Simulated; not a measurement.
## All-electron card of ZnNi

```yaml
crystal:
  lattice:
    - [2.75418, 0.00000, 0.00000]
    - [0.00000, 2.75418, 0.00000]
    - [0.00000, 0.00000, 3.21400]
  atoms:
    - { symbol: Zn, position: [0.50000, 0.50000, 0.50000] }
    - { symbol: Ni, position: [0.00000, 0.00000, 0.00000] }
```

Atom numbers follow the list: Zn1, Ni2.

Conventional cell: a = 2.754 Å, b = 2.754 Å, c = 3.214 Å, α = 90.00°, β = 90.00°, γ = 90.00°. Zn (atom 1) has 8 Ni at 2.52 Å and 4 Zn at 2.75 Å as nearest neighbours. Ni (atom 2) has 8 Zn at 2.52 Å and 4 Ni at 2.75 Å as nearest neighbours.

The cell is COD entry 1538139, as deposited and not checked against the literature; nothing was relaxed. It is an old determination, and later ones may differ.

All numbers are computed: DFT, PBE, all-electron LAPW, scalar-relativistic; DFT, PBE, PAW with the program's default frozen-core files, scalar-relativistic.

For LAPW: a Γ-centred 15×15×13 k mesh, Fermi–Dirac smearing of 0.05 eV, basis error target 0.25 meV/atom, spin-polarised from start moments Ni2 1.5 μB (the moments died away, and the run ended non-magnetic). PAW takes a cutoff of 420 eV at this cell. The runs share mesh, smearing and spin set-up. Values come from LAPW unless marked.

```yaml
Pressure_at_this_cell: -13.6 kbar
Band_gap: "none: bands cross the Fermi level, a metal"
Stress_xx_yy_zz_compression_positive: -1.83, -1.83, -0.42 GPa
Density_of_states_at_the_Fermi_level_0.2_eV_bin: 0.61 states/eV per cell
Löwdin_charges_with_0.67_e_of_the_cell_spilling_out_of_the_atomic_basis_so_their_sizes_and_signs_hang_on_that_basis: Zn1 0.79, Ni2 -0.12 e
Bader_charges_from_the_PAW_run: Zn1 +0.21, Ni2 -0.21 e
Volume_per_atom: 12.19 Å³
```

Of two timed runs behind this (inputs of 2 atoms), the shorter needed 45 s of wall time and the longer 3.1 min, on one thread of Arm Neoverse V1. Launch command: `dft run input.yaml --threads 1 --pin off --max-ram 3072MiB --backend cpu --events-out ev --progress --plain --runs-dir out`. The hosts were shared, and the program was a development build.
